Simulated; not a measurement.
**SiO2 (Quartz): further runs on the relaxed cell**

An exercise on one series of results from a longer session: the logs are not shown, and one member is left open.

Computed with an electronic-structure code (DFT PBE, scalar-relativistic, plane waves, PAW, unless a step's input says otherwise).

1 further run of the same task is left out (set aside as unsound or not needed).

## The starting structure

It takes space group P3_121 (No. 152, trigonal). Conventional cell: a = 5.018 Å, b = 5.018 Å, c = 5.509 Å, α = 90.00°, β = 90.00°, γ = 120.00°. Si (site symmetry 2) has 4 O at 1.63 Å as nearest neighbours. Around O (site symmetry 1) lie 2 Si at 1.63 Å.

Coordinates:

```cif
data_structure
_symmetry_space_group_name_H-M 'P3_121'
_symmetry_Int_Tables_number 152
_cell_length_a 5.0183
_cell_length_b 5.0183
_cell_length_c 5.5089
_cell_angle_alpha 90.000
_cell_angle_beta 90.000
_cell_angle_gamma 120.000
_cell_volume 120.15
loop_
_atom_site_label
_atom_site_type_symbol
_atom_site_symmetry_multiplicity
_atom_site_Wyckoff_symbol
_atom_site_fract_x
_atom_site_fract_y
_atom_site_fract_z
_atom_site_occupancy
Si1 Si 3 a 0.52364 0.00000 0.33333 1
O1 O 6 c 0.15827 0.41441 0.87239 1
```

It is the result of an earlier relaxation at this level (volume 13.35 Å³/atom; gap on the mesh: 5.68 eV).

Set-up of the first run:

input.yaml

```yaml
crystal:
  lattice:
    - [4.967635138, 0.0, 0.0]
    - [-2.483817569, 4.3020982263, 0.0]
    - [0.0, 0.0, 5.4532628735]
  atoms:
    - { symbol: Si, position: [0.5236371962, 0.0, 0.3333333333] }
    - { symbol: Si, position: [0.0, 0.5236371962, 0.6666666667] }
    - { symbol: Si, position: [0.4763628038, 0.4763628038, 0.0] }
    - { symbol: O, position: [0.1582731967, 0.4144108959, 0.8723945185] }
    - { symbol: O, position: [0.5855891041, 0.7438623008, 0.2057278519] }
    - { symbol: O, position: [0.2561376992, 0.8417268033, 0.5390611852] }
    - { symbol: O, position: [0.4144108959, 0.1582731967, 0.1276054815] }
    - { symbol: O, position: [0.7438623008, 0.5855891041, 0.7942721481] }
    - { symbol: O, position: [0.8417268033, 0.2561376992, 0.4609388148] }
basis:
  ecutwfc: 420
kpoints:
  mp_grid: { grid: [6, 6, 4] }
hamiltonian:
  xc: pbe
scf:
  occupations: { method: gaussian, width: 0.02 }
output:
  forces: true
  stress: true
  eigenvalues: true
  write_density: true
  write_potential: true
  elf: true
  volumetric_format: npy
relax:
  adjacent_minimum: "off"
  f_tol: 0.01
  max_steps: 30
  cell: { stress_tol: 0.1, fix: [volume] }
```

Started as:

```bash
$ dft run input.yaml --threads 4 --pin off --max-ram 10240MiB --backend cpu --events-out ev --progress --plain --runs-dir out
```

Steps of the session up to this table: The cell scaled to 0.97 of its volume; Volume × 1.03; The cell scaled to 0.94 of its volume; The cell scaled to 1.06 of its volume; Volume × 0.91; Volume × 1.10; The cell scaled to 0.88 of its volume.

One of the session's tables, all rows but one given; the rest of the session is left out.

It belongs to the step «Fit of the equation of state». 

| volume (Å³/atom) | energy above the lowest point (meV/atom) | pressure (GPa) | gap on the mesh (eV) |
| --- | --- | --- | --- |
| 11.748 | 25.7 | 5.79 | 6.05 |
| 12.148 | 13.6 | 3.94 | 5.95 |
| 12.549 | ? | ? | ? |
| 12.949 | 1.4 | 1.12 | 5.76 |
| 13.350 | 0.0 | 0.03 | 5.68 |
| 13.750 | 1.0 | -0.83 | 5.60 |
| 14.151 | 3.9 | -1.69 | 5.49 |
| 14.685 | 16.1 | -5.92 | 5.27 |

**Question.** Estimate the row for volume (Å³/atom) = 12.549.

Worked estimate for «energy above the lowest point (meV/atom)». A straight line through the neighbours (12.148, 13.6) and (12.949, 1.4) gives 13.6 + (1.4 − 13.6) × (12.549 − 12.148) / (12.949 − 12.148) = 7.5; a parabola fitted to 4 rows on both sides gives 5.7.

**Answer.** energy above the lowest point (meV/atom): 5.8; pressure (GPa): 2.39; gap on the mesh (eV): 5.85. In «energy above the lowest point (meV/atom)» the line misses by +1.7 and the parabola by -0.1.

Wall time of the runs with 9 atoms in the input, where recorded: PBE fixed-volume relaxation (7 runs), 8.4 to 13 s each; PBE cell relaxation, 16 s. They ran on 4 threads of Intel Xeon Platinum 8488C (Sapphire Rapids). The times give a sense of scale, and aren't a controlled comparison. The hosts were shared, so the times are rough. The program was a development build.
